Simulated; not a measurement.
A run of the program is set up as follows.

The input input.yaml:

```yaml
crystal:
  lattice:
    - [0.0, 2.8304, 2.8304]
    - [2.8304, 0.0, 2.8304]
    - [2.8304, 2.8304, 0.0]
  atoms:
    - { symbol: As, position: [0.75, 0.75, 0.75] }
    - { symbol: Al, position: [0.0, 0.0, 0.0] }
hamiltonian:
  xc: lda
  pseudopotentials: { kind: paw }
kpoints:
  mp_grid: { grid: [8, 8, 8] }
scf:
  occupations: { method: fixed }
output:
  eigenvalues: true
dielectric:
  method: response
```

Potentials or basis: built-in PAW.

Launch:

```sh
$ dft run input.yaml --threads 2 --pin off --max-ram 5120MiB --backend cpu --events-out ev --progress --plain --runs-dir out
```

(1) Estimate the electronic dielectric tensor (diagonal).

(2) Estimate the Born charges (mean of the diagonal).

(3) Predict the band gap on the k mesh.

Answers

(1) 9.55.

(2) As -2.16; Al +2.16 e.

(3) 1.35 eV, indirect (least direct gap 1.85 eV).

**Measured values to compare with.**

A printed reference work, textbook reports, for a bulk crystal of AlAs: high-frequency dielectric constant 8.16.

A measured high-frequency dielectric constant of AlAs is 8.16 (a printed reference work, textbook); the calculated 9.55 misses it by +17.0 %.

The run behind this (2 atoms in its input) took 67 s (wall time) on 2 threads of Intel Xeon at 2.5 GHz (Skylake/Cascade Lake), with a peak memory of 0.55 GiB. The host was shared, so the time is rough. The program was a development build.
